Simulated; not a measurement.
AgCl: energy less free atoms and pressure against volume scale

Periodic Kohn-Sham DFT of a crystal at fixed atoms, scaled to volume_scale times the given cell; pressure positive in compression, energy less spherical unpolarised free atoms, largest_vzz the field gradient of largest size among the nuclei. The results are calculated, by an electronic-structure code.

The cell before it is scaled or strained (space group Pm-3m, No. 221):
```
AgCl
1.0
      3.4340     0.0000     0.0000
      0.0000     3.4340     0.0000
      0.0000     0.0000     3.4340
Ag Cl
1 1
Direct
  0.00000 0.00000 0.00000
  0.50000 0.50000 0.50000
```

Settings of every row: method all-electron LAPW; functional PBE; relativity scalar; k mesh 9x9x9; filling fermi-dirac; smearing width 0.01 eV; basis error target 1 meV/atom; nucleus gaussian.

Atom start moment: 0 on all atoms.

Limits: the cell comes from a prototype or a list of computed structures and needn't be the stable phase.

```csv
row,volume scale,V (Å³/atom),energy less free atoms (eV/atom),pressure (GPa)
1,0.94,19.033,-2.5353,3.285
2,0.95,19.235,-2.5391,2.623
3,0.96,19.438,-2.542,2.002
4,0.98,19.843,-2.5456,0.873
5,0.99,20.045,-2.5463,0.36
6,1,20.247,-2.5465,-0.121
7,1.01,20.45,-2.5461,-0.573
8,1.02,20.652,-2.5451,-0.996
9,1.04,21.057,-2.5415,-1.765
10,1.05,21.26,-2.5391,-2.114
11,1.06,21.462,?,?
```

Question: what energy less free atoms and pressure should row 11 give?

Worked fit of energy less free atoms. Take u = (V_r/V)^(2/3) − 1 with V_r = 20.146 Å³ an atom, which is twice the finite (Eulerian) strain; such expansions in the strain, on which the Birch-Murnaghan equation of state is built, carry the rest volume and the bulk modulus. The shown rows have u = 0.03861, 0.03133, 0.02414, 0.01015, 0.00336, -0.00333, -0.00994, -0.0164, -0.02905, -0.03524. Least squares give energy less free atoms = −2.54651 + 0.0263 × u + 6.777 × u² eV/atom; a straight line predicts inner rows, each left out in turn, worse (root mean square 0.0032 against 6.5e-05 eV/atom). The rows lie off it by 0.0001, -0.0001, -0.0001, -0.0001, 0.0000, 0.0000, 0.0000, 0.0000, 0.0001, -0.0001. The withheld row has u = -0.04131, so the fit gives −2.54651 + 0.0263 × (-0.04131) + 6.777 × (-0.04131)² = -2.5360 eV/atom.

The calculation gave -2.5362 eV/atom. The fit lies 0.0002 eV/atom (1.8 % of the column's range) above it; its largest miss of a shown row is 0.0001 eV/atom. This row lies beyond the range of the fit.

Worked fit of pressure. Take u = (V_r/V)^(2/3) − 1 with V_r = 20.146 Å³ an atom, which is twice the finite (Eulerian) strain; such expansions in the strain, on which the Birch-Murnaghan equation of state is built, carry the rest volume and the bulk modulus. The shown rows have u = 0.03861, 0.03133, 0.02414, 0.01015, 0.00336, -0.00333, -0.00994, -0.0164, -0.02905, -0.03524. Least squares give pressure = 0.116 + 71.852 × u + 253.17 × u² + 288 × u³ GPa; a parabola predicts inner rows, each left out in turn, worse (root mean square 0.0029 against 0.0011 GPa). The rows lie off it by 0.001, -0.001, 0.000, 0.001, 0.000, -0.001, 0.000, 0.000, 0.000, 0.000. The pressure vanishes at u = -0.0016, or V = 20.2 Å³ an atom, and there the bulk modulus at fixed shape and fractions is B = −V dP/dV = (2/3)(1 + u) dP/du = 47.3 GPa. The withheld row has u = -0.04131, so the fit gives 0.116 + 71.852 × (-0.04131) + 253.17 × (-0.04131)² + 288 × (-0.04131)³ = -2.440 GPa.

The calculation gave -2.441 GPa. The fit lies 0.001 GPa (0.017 % of the column's range) above it, one unit of the last digit. This row lies beyond the range of the fit.

Run times: 11 timed runs behind this (inputs of 2 atoms) took 6.3 to 10 s of wall time each (median 7.8 s), on one thread of Intel Xeon Platinum 8375C (Ice Lake). Launch command: `dft run input.yaml --threads 1 --pin off --max-ram 3072MiB --backend cpu --events-out ev --progress --plain --runs-dir out`. The hosts were shared, so the times are rough. The program was a development build.
